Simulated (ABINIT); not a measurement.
# HfH2 (I4/mmm) in ABINIT: reference runs

Reference runs on HfH2: the cell as given and a disturbed copy.

All numbers are computed with ABINIT 10.8.3 (patched build); they aren't measurements. Logs are shortened: lines on timing, memory, paths and dates and some standing lists are left out, and cuts for length are marked. The log counts tension as positive stress, the text compression.

## (1) The structure

The structure is tetragonal, space group I4/mmm (No. 139). Conventional cell: a = 3.478 Å, b = 3.478 Å, c = 4.361 Å, α = 90.00°, β = 90.00°, γ = 90.00°. Hf (site symmetry 4/mmm) has 8 H at 2.05 Å as nearest neighbours. H (site symmetry -4m2) is surrounded by 4 Hf at 2.05 Å and 2 H at 2.18 Å.

## (2) Single point, PBE

The input, run.abi:

```
# Pseudopotentials
pp_dirpath "./"
pseudos "Hf.GGA_PBE-JTH.xml, H.GGA_PBE-JTH.xml"

# Structure
acell 3.2867647086 3.2867647086 3.2867647086 Angstrom
rprim
    -0.5290917222     0.5290917222     0.6634183440
     0.5290917222    -0.5290917222     0.6634183440
     0.5290917222     0.5290917222    -0.6634183440
ntypat 2
znucl 72 1
natom 3
typat 1 2 2
xcart
     0.0000000000     0.0000000000     0.0000000000
     3.2862337307     0.0000000000     2.0602739074
     0.0000000000     3.2862337307     2.0602739074

# Plane-wave basis
ecut 25.0
pawecutdg 47.0

# k points
kptopt 1
ngkpt 11 11 11
nshiftk 1
shiftk 0.0 0.0 0.0

# Exchange and correlation
ixc 11

# Bands and occupations
nband 11
occopt 3
tsmear 0.05 eV

# SCF cycle
nstep 100
tolvrs 1.0e-9

# Output
iomode 3
prtwf 0
prtden 0
prteig 0
prtebands 0
enunit 1
```

Potentials or basis: JTH PAW PBE v2.0.

Started as:

```sh
$ abinit run.abi > log 2>&1
```

run.abo:

```text
.Version 10.8.3 of ABINIT
 Symmetries : space group I4/m m m (#139); Bravais tI (body-center tetrag.)
================================================================================
 Values of the parameters that define the memory need of the present run
     intxc =       0    ionmov =       0      iscf =      17    lmnmax =      18
     lnmax =       6     mgfft =      30  mpssoang =       3    mqgrid =    3001
     natom =       3  nloc_mem =       2    nspden =       1   nspinor =       1
    nsppol =       1      nsym =      16    n1xccc =       1    ntypat =       2
    occopt =       3   xclevel =       2
       mpw =        1085          nfft =       27000          nkpt =         126
 PAW method is used; the additional fine FFT grid is defined by:
   mgfftf=        40    nfftf =     64000
================================================================================
================================================================================

--------------------------------------------------------------------------------
------------- Echo of variables that govern the present computation ------------
--------------------------------------------------------------------------------
 -outvars: echo values of preprocessed input variables --------
            acell      6.2110851396E+00  6.2110851396E+00  6.2110851396E+00 Bohr
              amu      1.78490000E+02  1.00794000E+00
             ecut      2.50000000E+01 Hartree
           enunit           1
                       outvar_i_n : Printing only first  50 k-points.
              ixc          11
                       outvar_i_n : Printing only first  50 k-points.
         kptrlatt       11    0    0      0   11    0      0    0   11
          kptrlen      6.83219365E+01
            natom           3
            nband          11
            ngfft          30      30      30
          ngfftdg          40      40      40
             nkpt         126
            nstep         100
             nsym          16
           ntypat           2
                       prtocc : prtvol=0, do not print more k-points.
           occopt           3
        pawecutdg      4.70000000E+01 Hartree
         pawxcdev           0
           prtden           0
        prtebands           0
           prteig           0
            prtwf           0
            rprim     -5.2909172220E-01  5.2909172220E-01  6.6341834400E-01
                       5.2909172220E-01 -5.2909172220E-01  6.6341834400E-01
                       5.2909172220E-01  5.2909172220E-01 -6.6341834400E-01
          spgroup         139
           tolvrs      1.00000000E-09
           tsmear      1.83746611E-03 Hartree
            typat      1  2  2
           useylm           1
                       outvars : Printing only first  50 k-points.
           xangst      0.0000000000E+00  0.0000000000E+00  0.0000000000E+00
                       1.7390000001E+00  0.0000000000E+00  1.0902500000E+00
                       0.0000000000E+00  1.7390000001E+00  1.0902500000E+00
            xcart      0.0000000000E+00  0.0000000000E+00  0.0000000000E+00
                       3.2862337332E+00  0.0000000000E+00  2.0602739089E+00
[... 146 lines left out ...]
 cartesian forces (hartree/bohr) at end:
    1     -0.00000000000000    -0.00000000000000    -0.00000000000000
    2     -0.00000000000000    -0.00000000000000    -0.00000000000000
    3      0.00000000000000     0.00000000000000     0.00000000000000
 frms,max,avg= 7.5203918E-31 1.3401195E-30   0.000E+00  0.000E+00  0.000E+00 h/b

 cartesian forces (eV/Angstrom) at end:
    1     -0.00000000000000    -0.00000000000000    -0.00000000000000
    2     -0.00000000000000    -0.00000000000000    -0.00000000000000
    3      0.00000000000000     0.00000000000000     0.00000000000000
 frms,max,avg= 3.8671409E-29 6.8911714E-29   0.000E+00  0.000E+00  0.000E+00 e/A
 length scales=  6.211085139553  6.211085139553  6.211085139553 bohr
              =  3.286764708600  3.286764708600  3.286764708600 angstroms
 Fermi (or HOMO) energy (eV) =  -0.02189   Average Vxc (eV)= -11.50090
 Eigenvalues (   eV  ) for nkpt= 126  k points:
 kpt#   1, nband= 11, wtk=  0.00075, kpt=  0.0000  0.0000  0.0000 (reduced coord)
 -62.58149  -31.04280  -31.04280  -30.98557  -11.35829   -1.50395   -0.50786   -0.50786
   0.30407    1.80600    3.14302
 prteigrs : prtvol=0 or 1, do not print more k-points.

--- !EnergyTerms
iteration_state     : {dtset: 1, }
comment             : Components of total free energy in Hartree
kinetic             :  6.50852943171925E+00
hartree             :  6.65427934478666E+00
xc                  : -9.76220828761822E+00
Ewald energy        : -3.97861076088924E+01
psp_core            :  7.34831242939414E+00
local_psp           : -2.06030984378921E+00
PAW spherical_terms : -2.01577180930117E+01
internal            : -5.12552226274116E+01
'-kT*entropy'       : -1.77833552844286E-04
total_energy        : -5.12554004609644E+01
total_energy_eV     : -1.39473049913574E+03
...

--- !EnergyTermsDC
iteration_state     : {dtset: 1, }
comment             : '"Double-counting" decomposition of free energy'
band_energy         : -1.26223090829984E+01
Ewald energy        : -3.97861076088924E+01
psp_core            :  7.34831242939414E+00
xc_dc               : -1.15425258333898E+01
PAW spherical_terms :  5.34740722162127E+00
internal            : -5.12552228742652E+01
'-kT*entropy'       : -1.77833552844286E-04
total_energy_dc     : -5.12554007078181E+01
total_energy_dc_eV  : -1.39473050585297E+03
...

--- !EnergyTermsWithPAWCore
iteration_state     : {dtset: 1, }
comment             : 'Components of total free energy, including PAW core contributions'
Total energy        : -1.50797060707205E+04
Total energy DC     : -1.50797060709673E+04
Total energy (eV)   : -4.10339706366239E+05
Total energy DC (eV): -4.10339706372956E+05
...

 Cartesian components of stress tensor (hartree/bohr^3)
  sigma(1 1)=  2.89861680E-05  sigma(3 2)=  0.00000000E+00
  sigma(2 2)=  2.89861680E-05  sigma(3 1)=  0.00000000E+00
  sigma(3 3)=  4.39076648E-05  sigma(2 1)=  0.00000000E+00

-Cartesian components of stress tensor (GPa)         [Pressure= -9.9914E-01 GPa]
- sigma(1 1)=  8.52802504E-01  sigma(3 2)=  0.00000000E+00
- sigma(2 2)=  8.52802504E-01  sigma(3 1)=  0.00000000E+00
- sigma(3 3)=  1.29180810E+00  sigma(2 1)=  0.00000000E+00

== END DATASET(S) ==============================================================
================================================================================

 -outvars: echo values of variables after computation  --------
            acell      6.2110851396E+00  6.2110851396E+00  6.2110851396E+00 Bohr
           etotal     -5.1255400708E+01
            fcart     -0.0000000000E+00 -0.0000000000E+00 -0.0000000000E+00
                      -7.2015045422E-31 -4.8010030282E-31 -1.3401194649E-30
                       7.2015045422E-31  4.8010030282E-31  1.3401194649E-30
            rprim     -5.2909172220E-01  5.2909172220E-01  6.6341834400E-01
                       5.2909172220E-01 -5.2909172220E-01  6.6341834400E-01
                       5.2909172220E-01  5.2909172220E-01 -6.6341834400E-01
           strten      2.8986167958E-05  2.8986167958E-05  4.3907664845E-05
                       0.0000000000E+00  0.0000000000E+00  0.0000000000E+00
           xangst      0.0000000000E+00  0.0000000000E+00  0.0000000000E+00
                       1.7390000001E+00  0.0000000000E+00  1.0902500000E+00
                       0.0000000000E+00  1.7390000001E+00  1.0902500000E+00
             xred      0.0000000000E+00  0.0000000000E+00  0.0000000000E+00
                       2.5000000000E-01  7.5000000000E-01  5.0000000000E-01
                       7.5000000000E-01  2.5000000000E-01  5.0000000000E-01
 Calculation completed.
```

Run time: 40 s. Hardware: 1 thread of Arm Neoverse V2, shared host; peak memory 0.16 GiB.

Results:

| Quantity | Value |
| --- | --- |
| Free energy | -1394.7305 eV |
| Pressure | -1.0 GPa |
| Band gap on the k mesh | none (metal or under the smearing width) |
| Valence electrons inside the program's atomic spheres | Hf 9.54; H 0.49 |

Stress tensor (GPa, compression positive):
```
-0.85  0.00  0.00
 0.00 -0.85  0.00
 0.00  0.00 -1.29
```

Spin-orbit coupling is left out, which matters for the levels of Hf.

## (3) Single point, PBE

The input, run.py:

```python
import json, os
import numpy as np
from ase.units import GPa
from ase.calculators.abinit import Abinit, AbinitProfile
from ase import Atoms

atoms = Atoms(['Hf', 'H', 'H'],
              cell=[[-1.739, 1.739, 2.1805], [1.739, -1.739, 2.1805], [1.739, 1.739, -2.1805]],
              scaled_positions=[[0.0, 0.0, 0.0], [0.25, 0.75, 0.5], [0.75, 0.25, 0.5]],
              pbc=True)

profile = AbinitProfile(command='abinit', pp_paths=[os.path.abspath('pseudos')])
params = dict(
    pps='pawxml', xc='PBE',
    ecut=680.2847,
    pawecutdg=1278.9352,
    kptopt=1,
    ngkpt=[11, 11, 11],
    nshiftk=1,
    shiftk=[0.0, 0.0, 0.0],
    ixc=11,
    nband=11,
    occopt=3,
    tsmear=0.05,
    nstep=100,
    tolvrs=1e-09,
    prtwf=0,
    prtden=0,
)

atoms.calc = Abinit(profile=profile, directory='run', **params)
energy = atoms.get_potential_energy()
forces = atoms.get_forces()
stress = atoms.get_stress()
print(f'energy {energy:.6f} eV')
print('forces (eV/A)')
print(np.round(forces, 5))
print('stress (GPa, Voigt, tension positive)', np.round(stress / GPa, 4))
json.dump(dict(energy=energy, forces=forces.tolist(), stress=stress.tolist(), cell=atoms.cell.tolist(), frac=atoms.get_scaled_positions(wrap=False).tolist()), open('results.json', 'w'))
```

Potentials or basis: JTH PAW PBE v2.0.

Started as:

```sh
$ python run.py
```

The log of the run:

```text
energy -1394.730499 eV
forces (eV/A)
[[-0. -0. -0.]
 [ 0.  0.  0.]
 [-0. -0. -0.]]
stress (GPa, Voigt, tension positive) [0.8528 0.8528 1.2918 0.     0.     0.    ]
```

abinit.in:

```text
ecut 680.2847 eV
ixc 11
kptopt 1
natom 3
nband 11
ngkpt
11 11 11
nshiftk 1
nsppol 1
nstep 100
occopt 3
pawecutdg 1278.9352 eV
prtden 0
prtwf 0
shiftk
0.0 0.0 0.0
tolvrs 1e-09
tsmear 0.05 eV
#Definition of the unit cell
acell
1.00000000000000 1.00000000000000 1.00000000000000 Angstrom
rprim
-1.73900000000000 1.73900000000000 2.18050000000000
1.73900000000000 -1.73900000000000 2.18050000000000
1.73900000000000 1.73900000000000 -2.18050000000000
chkprim 0 # Allow non-primitive cells
#Definition of the atom types
ntypat 2
znucl 1 72
#Enumerate different atomic species
typat
 2 1 1
pseudos "./pseudos/H.GGA_PBE-JTH.xml,
./pseudos/Hf.GGA_PBE-JTH.xml"
#Definition of the atoms
xcart
0.00000000000000 0.00000000000000 0.00000000000000
3.28623373283042 0.00000000000000 2.06027390869371
-0.00000000000000 3.28623373283042 2.06027390869371
chkexit 1 # abinit.exit file in the running directory terminates after the current SCF
```

abinit.abo:

```text
.Version 10.8.3 of ABINIT
 Symmetries : space group I4/m m m (#139); Bravais tI (body-center tetrag.)
================================================================================
 Values of the parameters that define the memory need of the present run
     intxc =       0    ionmov =       0      iscf =      17    lmnmax =      18
[... 284 lines left out ...]
           xangst      0.0000000000E+00  0.0000000000E+00  0.0000000000E+00
                       1.7390000000E+00 -4.1934105319E-17  1.0902500000E+00
                      -1.1750094465E-16  1.7390000000E+00  1.0902500000E+00
             xred      0.0000000000E+00  0.0000000000E+00  0.0000000000E+00
                       2.5000000000E-01  7.5000000000E-01  5.0000000000E-01
                       7.5000000000E-01  2.5000000000E-01  5.0000000000E-01
 Calculation completed.
```

Run time: 40 s. Hardware: 1 thread of Arm Neoverse V2, shared host; peak memory 0.16 GiB.

What came out:

```yaml
Free_energy: -1394.7305 eV
Pressure: -1.0 GPa
Band_gap_on_the_k_mesh: none (metal or under the smearing width)
Valence_electrons_inside_the_program's_atomic_spheres: Hf 9.54; H 0.49
```

Stress tensor (GPa, compression positive):
```
-0.85  0.00  0.00
 0.00 -0.85  0.00
 0.00  0.00 -1.29
```

Levels at points of the mesh, in eV from the Fermi level:
```csv
k point,band 5,band 6,band 7,band 8,band 9,band 10
"(0.00, 0.00, 0.00)",-11.34,-1.48,-0.49,-0.49,0.33,1.83
```

## (4) Single point, PBE (atoms moved at random, drawn with an rms of 0.05 Å)

The input, run.abi:

```
pp_dirpath "./"
pseudos "Hf.GGA_PBE-JTH.xml, H.GGA_PBE-JTH.xml"

acell 6.2110851354 6.2110851354 6.2110851354
rprim
    -0.5290917222     0.5290917222     0.6634183440
     0.5290917222    -0.5290917222     0.6634183440
     0.5290917222     0.5290917222    -0.6634183440
ntypat 2
znucl 72 1
natom 3
typat 1 2 2
xred
    -0.0111450000    -0.0015890000    -0.0081620000
     0.2626860000     0.7462020000     0.4942980000
     0.7392620000     0.2339260000     0.4735950000
chkprim 0
chksymtnons 0
tolsym 1.0e-6

ecut 680.284656 eV
pawecutdg 47.0

kptopt 1
ngkpt 11 11 11
nshiftk 1
shiftk 0.0 0.0 0.0

ixc 11

nband 11
occopt 3
tsmear 0.05 eV

nstep 100
tolvrs 1.0e-9

iomode 3
prtwf 0
prtden 0
prteig 0
prtebands 0
enunit 2
```

Started as:

```sh
$ abinit run.abi > log 2>&1
```

Wall time 3.3 min (1 thread of Arm Neoverse V2, shared host); peak memory 0.42 GiB.

It converged, with:

* Free energy: -1394.7093 eV
* Pressure: -0.7 GPa
* Largest force: 0.496 eV/Å
* Band gap on the k mesh: none (metal or under the smearing width)
* Valence electrons inside the program's atomic spheres: Hf 9.55; H 0.49

Forces in eV/Å, atoms in the order of the input:
```
Hf  -0.364  0.204  0.269
H    0.118 -0.273 -0.235
H    0.246  0.069 -0.034
```

Stress tensor (GPa, compression positive):
```
-1.19  0.03 -0.66
 0.03  0.15  1.63
-0.66  1.63 -1.03
```

Levels at points of the mesh, in eV from the Fermi level:
```csv
k point,band 4,band 5,band 6,band 7,band 8,band 9,band 10,band 11
"(0.00, 0.00, 0.00)",-30.96,-11.33,-1.65,-0.49,-0.31,0.36,1.83,3.17
```

Spin-orbit coupling is left out, which matters for the levels of Hf.
